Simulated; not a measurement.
**VPbO3 (P4mm): one cell under locks on the spin**

Aim: hold or release the moments of VPbO3 (P4mm) in several ways at one fixed cell, and compare the energies. Cell and atoms stay fixed.

Computed with an electronic-structure code (DFT PBEsol+U (U_eff = 1 eV on V d), plane waves, PAW, no spin–orbit coupling unless a run says so, unless a step's input says otherwise).

**1. The system as given**

The structure is tetragonal, space group P4mm (No. 99). Conventional cell: a = 3.800 Å, b = 3.800 Å, c = 4.670 Å, α = 90.00°, β = 90.00°, γ = 90.00°. Around V (site symmetry 4mm) lie 5 O at 1.67 to 1.98 Å. Around Pb (site symmetry 4mm) lie 4 O at 2.39 Å. Around O (site symmetry 2mm) lie 2 V at 1.98 Å and 2 Pb at 2.39 Å. O (site symmetry 4mm) has 1 V at 1.67 Å as nearest neighbours.

As a file:

```cif
data_structure
_symmetry_space_group_name_H-M 'P 1'
_symmetry_Int_Tables_number 1
_cell_length_a 3.8000
_cell_length_b 3.8000
_cell_length_c 4.6703
_cell_angle_alpha 90.000
_cell_angle_beta 90.000
_cell_angle_gamma 90.000
_cell_volume 67.44
loop_
_atom_site_label
_atom_site_type_symbol
_atom_site_fract_x
_atom_site_fract_y
_atom_site_fract_z
_atom_site_occupancy
V1 V 0.00000 0.00000 0.00000 1
Pb1 Pb 0.50000 0.50000 0.57080 1
O1 O 0.50000 0.00000 0.88060 1
O2 O 0.00000 0.50000 0.88060 1
O3 O 0.00000 0.00000 0.35800 1
```

The runs: ferromagnetic start, free, symmetry kept, no search; ferromagnetic start, free, natural orbitals of the symmetric run filled by rank; total moment locked, 1.00 μB per cell; total moment locked, 0.90 μB per cell; total moment held at first, then free, 0.50 μB per cell.

**2. Ferromagnetic start, free, symmetry kept, no search**

Input file input.yaml:

```yaml
crystal:
  lattice:
    - [3.80004987, 0.0, 0.0]
    - [0.0, 3.80004987, 0.0]
    - [0.0, 0.0, 4.67029984]
  atoms:
    - { symbol: V, position: [0.0, 0.0, 0.0], spin: 1.0 }
    - { symbol: Pb, position: [0.5, 0.5, 0.5708] }
    - { symbol: O, position: [0.5, 0.0, 0.8806] }
    - { symbol: O, position: [0.0, 0.5, 0.8806] }
    - { symbol: O, position: [0.0, 0.0, 0.358] }
basis:
  ecutwfc: 420
  ecutrho_ratio: 4
kpoints:
  mp_grid: { grid: [5, 5, 4] }
hamiltonian:
  xc: pbesol
  hubbard: { sites: [{ site: 0, l: d, u_eff: 1.0 }] }
scf:
  occupations: { method: gaussian, width: 0.05 }
  lower_state_search: "off"
  max_iter: 150
output:
  forces: true
  stress: true
  eigenvalues: true
  populations: true
  hubbard: { sites: [{ site: 0, l: d }] }
magnetization:
  spin_polarized: true
```

Launch:

```console
> dft run input.yaml --threads 4 --pin off --max-ram 6144MiB --backend cpu --events-out ev --progress --plain --runs-dir out
```

The program printed, cut to the lines that bear on the results:

```text
Warning: RAYON_NUM_THREADS=4 ignored (pool sized by the plan → 4); use --threads N
V: projections on atomic orbitals take those of the free atom [Ne] 3s2 3p6 3d3 4s2, of charge +0.00 (hamiltonian.pseudopotentials.projection_atoms); the dataset's partial waves leave at most 5.8e-7 of an orbital's norm unspanned inside its sphere
Pb: projections on atomic orbitals take those of the free atom [Xe 4f14] 5d10 6s2 6p2, of charge +0.00 (hamiltonian.pseudopotentials.projection_atoms); the dataset's partial waves leave at most 2.1e-5 of an orbital's norm unspanned inside its sphere
[...]
Occupation matrices written to <dir>
--- Löwdin populations: 5 sites ---
  site symbol       q [e]    m [muB]
     0      V     11.6616     1.0412
     1     Pb     13.1238     0.0405
     2      O      6.7444     0.0049
     3      O      6.7444     0.0049
     4      O      6.5517    -0.0976
  spilling = 0.003870 (of n_electrons = 45.000000)
--- Occupation matrices: 1 shell (run DFT+U table (all-electron-ortho-atomic); ε = 1.19e-3) ---
  V0 d_3D: site group C4v (4mm)
  V0 d_3D up     Tr n = 2.1669  λ = 0.276 0.287 0.287 0.344 0.973  [x2-y2 1.00 B1(1.00) | 2× xz 0.50 E(1.00) | z2 1.00 A1(1.00) | xy 1.00 B2(1.00)]
  V0 d_3D dn     Tr n = 1.1299  λ = 0.114 0.228 0.228 0.254 0.305  [xy 1.00 B2(1.00) | 2× xz 0.50 E(1.00) | x2-y2 1.00 B1(1.00) | z2 1.00 A1(1.00)]
  Tr n, λ and their labels are of the run-group-symmetrised matrices; stabiliser: 8 of 16 elements of G0×{1,Θ} (closed), max defect 1.1e-15 at τ = 2.5e-4
```


Result: a gap on the mesh of 0.37 eV, pressure -1.6 GPa, moments in spheres V 0.70; O -0.07 μB, largest force component 0.95 eV/Å, 8 symmetry operations imposed.

How the shells are filled (orbitals counted by the eigenvalues of the occupation matrices):

```csv
shell,channel,electrons,over 0.8,0.2 to 0.8,under 0.2
V 3d (atom 1),up,2.17,1,4,0
V 3d (atom 1),down,1.13,0,4,1
```

(Part 1 of 3 ends here.)

Run times: 5 timed runs behind this (inputs of 5 atoms) needed 3.6 to 4.6 s of wall time each (median 3.8 s), on 4 threads of Intel Xeon Platinum 8559C (Emerald Rapids). The hosts were shared with other jobs. The program was a development build.
